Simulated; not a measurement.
# La3AlN: projected density of states with PBEsol+U

The system is La3AlN.

```
CELL_PARAMETERS angstrom
5.09752 0.00000 0.00000
0.00000 5.09752 0.00000
0.00000 0.00000 5.09752
ATOMIC_POSITIONS crystal
La 0.50000 0.00000 0.50000
La 0.00000 0.50000 0.50000
La 0.50000 0.50000 0.00000
Al 0.00000 0.00000 0.00000
N 0.50000 0.50000 0.50000
```

The cell comes from a database or a generator and needn't be the stable form of this composition.

| Quantity | Value |
| --- | --- |
| Program | unnamed code |
| Task | projected density of states |
| Functional | PBEsol |
| Potentials or basis | built-in PAW |
| Cutoff | 420 eV (not typed: the program's choice for these potentials) |
| k mesh | 5 × 5 × 5 |
| Occupations | fermi-dirac, width 0.05 eV |
| Spin | no spin polarisation |
| Hubbard terms | La f U = 2 eV |
| Hubbard projectors | ortho-atomic (the default) |
| Double counting | fll (the default) |

```yaml
Pressure: -1.9 GPa
Band_gap_on_the_k_mesh: none (metal or under the smearing width)
Density_of_states_at_the_Fermi_level: 2.18 states/eV per cell
```

Levels at points of the mesh, in eV from the Fermi level:
```csv
k point,band 17,band 18,band 19,band 20,band 21,band 22,band 23,band 24
"(0.00, 0.00, 0.00)",-1.30,-0.98,-0.98,-0.88,-0.88,-0.88,1.09,1.09
```

States per cell in windows of 1 eV (zero at the Fermi level; states under -8 eV left out):
```
from (eV)  total  La 4f  La 5d  N 2p  Al 3p  La 6s  Al 3s
     -8.0   0.00   0.00   0.00  0.00   0.00   0.00   0.00
     -7.0   0.00   0.00   0.00  0.00   0.00   0.00   0.00
     -6.0   0.04   0.00   0.01  0.00   0.00   0.02   0.01
     -5.0   2.03   0.01   0.54  0.05   0.01   0.32   1.02
     -4.0   2.55   0.06   0.75  1.47   0.01   0.13   0.01
     -3.0   2.31   0.09   0.58  1.30   0.07   0.09   0.01
     -2.0   3.87   0.12   1.44  0.88   0.87   0.32   0.04
     -1.0   4.25   0.12   2.60  0.09   1.12   0.15   0.03
      0.0   3.30   0.33   2.47  0.09   0.23   0.06   0.02
      1.0   5.87   1.08   3.73  0.18   0.44   0.19   0.05
      2.0  15.50  12.53   2.12  0.05   0.14   0.27   0.08
      3.0   0.27   0.23   0.03  0.00   0.00   0.00   0.00
      4.0   0.00   0.00   0.00  0.00   0.00   0.00   0.00
      5.0   0.00   0.00   0.00  0.00   0.00   0.00   0.00
      6.0   0.00   0.00   0.00  0.00   0.00   0.00   0.00
      7.0   0.00   0.00   0.00  0.00   0.00   0.00   0.00
```

Eigenvalues of the final occupation matrices:
```csv
site,spin,trace,eigenvalues
site 1,1,0.07,0.00 0.00 0.00 0.01 0.01 0.01 0.02
site 2,1,0.07,0.00 0.00 0.00 0.01 0.01 0.01 0.02
site 3,1,0.07,0.00 0.00 0.00 0.01 0.01 0.01 0.02
```

Run time: 3.4 s on 2 threads of Intel(R) Xeon(R) 6975P-C (Granite Rapids) (shared host), peak memory 0.54 GiB.

Caveat: the magnetic or orbital state may not be the lowest; U without spin polarisation on a metal has little footing; the PAW data sets come from PBE, with cores solved anew for the run's functional, which leaves a small shift of forces and pressure; the density of states is complete only up to the lowest level of the last band computed. Spin-orbit coupling is left out, which matters for the levels of La.
